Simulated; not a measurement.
# Relaxing Sb2Au

Method: DFT PBEsol, scalar-relativistic, plane waves, PAW. Run with 420 eV cutoff, 8×8×6 k-mesh, Gaussian smearing of 0.10 eV, no spin polarisation.

What was changed: biaxial strain in the a-b plane, c and atoms relaxed: -6.0 %.

Spin–orbit coupling is left out, which can shift energies with elements as heavy as these.

Command:

```bash
dft run input.yaml --threads 1 --pin off --max-ram 2560MiB --backend cpu --events-out ev --progress --plain --runs-dir out
```

Input:

```yaml
crystal:
  lattice:
    - [3.1843731718, 3.1843731718, 0.0]
    - [-3.1843731718, 3.1843731718, 0.0]
    - [0.0, 0.0, 7.0191715022]
  atoms:
    - { symbol: Sb, position: [0.0, 0.5, 0.75] }
    - { symbol: Sb, position: [0.5, 0.0, 0.75] }
    - { symbol: Sb, position: [0.5, 0.0, 0.25] }
    - { symbol: Sb, position: [0.0, 0.5, 0.25] }
    - { symbol: Au, position: [0.0, 0.0, 0.0] }
    - { symbol: Au, position: [0.5, 0.5, 0.5] }
basis:
  ecutwfc: 420
kpoints:
  mp_grid: { grid: [8, 8, 6] }
hamiltonian:
  xc: pbesol
scf:
  occupations: { method: gaussian, width: 0.1 }
output:
  forces: true
  stress: true
  eigenvalues: true
relax:
  adjacent_minimum: "off"
  f_tol: 0.008
  max_steps: 40
  cell: { stress_tol: 0.015, fix: [a, b, gamma] }
```

F is the free energy. Steps run on the plane waves of an earlier cell, but the last one, and at times one on the way, on a freshly chosen basis, so a repeated geometry can differ a little in energy. The held parts of the cell keep their stress, so P needn't end at zero.

Steps:

```tsv
step	F − F(1) (eV)	largest force component (eV/Å)	V (Å³/atom)	P (GPa)
1	0.0000	0.000	23.725	8.93
2	-0.1946	0.000	24.882	3.57
3	-0.2070	0.000	25.222	2.26
4	-0.2072	0.000	25.293	2.00
5	-0.2097	0.000	25.293	2.00
```

Relaxed structure:

```cif
data_structure
_symmetry_space_group_name_H-M 'P 1'
_symmetry_Int_Tables_number 1
_cell_length_a 4.5034
_cell_length_b 4.5034
_cell_length_c 7.4829
_cell_angle_alpha 90.000
_cell_angle_beta 90.000
_cell_angle_gamma 90.000
_cell_volume 151.76
loop_
_atom_site_label
_atom_site_type_symbol
_atom_site_fract_x
_atom_site_fract_y
_atom_site_fract_z
_atom_site_occupancy
Sb1 Sb 0.00000 0.50000 0.75000 1
Sb2 Sb 0.50000 0.00000 0.75000 1
Sb3 Sb 0.50000 0.00000 0.25000 1
Sb4 Sb 0.00000 0.50000 0.25000 1
Au1 Au 0.00000 0.00000 0.00000 1
Au2 Au 0.50000 0.50000 0.50000 1
```

It takes space group I4/mmm (No. 139, tetragonal). Conventional cell: a = 4.503 Å, b = 4.503 Å, c = 7.483 Å, α = 90.00°, β = 90.00°, γ = 90.00°. Around Sb (site symmetry -4m2) lie 4 Au at 2.93 Å and 4 Sb at 3.18 Å. Au (site symmetry 4/mmm) has 8 Sb at 2.93 Å as nearest neighbours.

The run converged. Time: 2.9 min on 1 thread of Arm Neoverse V1, on a shared host, peak memory 0.64 GiB.